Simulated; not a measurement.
Wanted: the native input for a run.

| Item | Value |
| --- | --- |
| Task | single point |
| Functional | PBE |
| Potentials or basis | all-electron LAPW, scalar-relativistic |
| Cutoff | 192 eV (chosen from the basis error) |
| Basis error allowed | 0.002 eV/atom |
| k mesh | 4 × 4 × 2 |
| Occupations | fermi-dirac, width 0.04 eV |
| Spin | no spin polarisation |

Crystal: MgTe.

```xyz
4
Lattice="4.5200 0.0000 0.0000 -2.2600 3.9144 0.0000 0.0000 0.0000 7.3300" Properties=species:S:1:pos:R:3 pbc="T T T"
Te    2.2600    1.3048    6.4870
Te    0.0000    2.6096    2.8220
Mg    2.2600    1.3048    3.6650
Mg    0.0000    2.6096    0.0000
```

One way to write it, as run:

input.yaml

```yaml
crystal:
  lattice:
    - [4.52, 0.0, 0.0]
    - [-2.26, 3.9144348251, 0.0]
    - [0.0, 0.0, 7.33]
  atoms:
    - { symbol: Te, position: [0.6666666667, 0.3333333333, 0.885] }
    - { symbol: Te, position: [0.3333333333, 0.6666666667, 0.385] }
    - { symbol: Mg, position: [0.6666666667, 0.3333333333, 0.5] }
    - { symbol: Mg, position: [0.3333333333, 0.6666666667, 0.0] }
kpoints:
  mp_grid: { grid: [4, 4, 2] }
scf:
  occupations: { method: fermi_dirac, width: 0.04 }
hamiltonian:
  xc: pbe
  pseudopotentials: { kind: all_electron, lapw: { basis_error: 0.002 } }
output:
  forces: true
  stress: true
  eigenvalues: true
```

Potentials or basis: all-electron LAPW, scalar-relativistic.

Command:

```sh
$ dft run input.yaml --threads 2 --pin off --max-ram 6144MiB --backend cpu --events-out ev --progress --plain --runs-dir out
```

Results of the run:

* Pressure: 2.5 GPa
* Largest force: 0.234 eV/Å
* Band gap on the k mesh: 2.56 eV, direct

Caveat: the k mesh is coarse (spacing up to 0.43 Å⁻¹), so the values aren't converged; spin-orbit coupling is left out, which moves the levels of the heavy elements.

It took 6.7 s on 2 threads of Arm Neoverse V1 (shared host), peak memory 0.3 GiB.
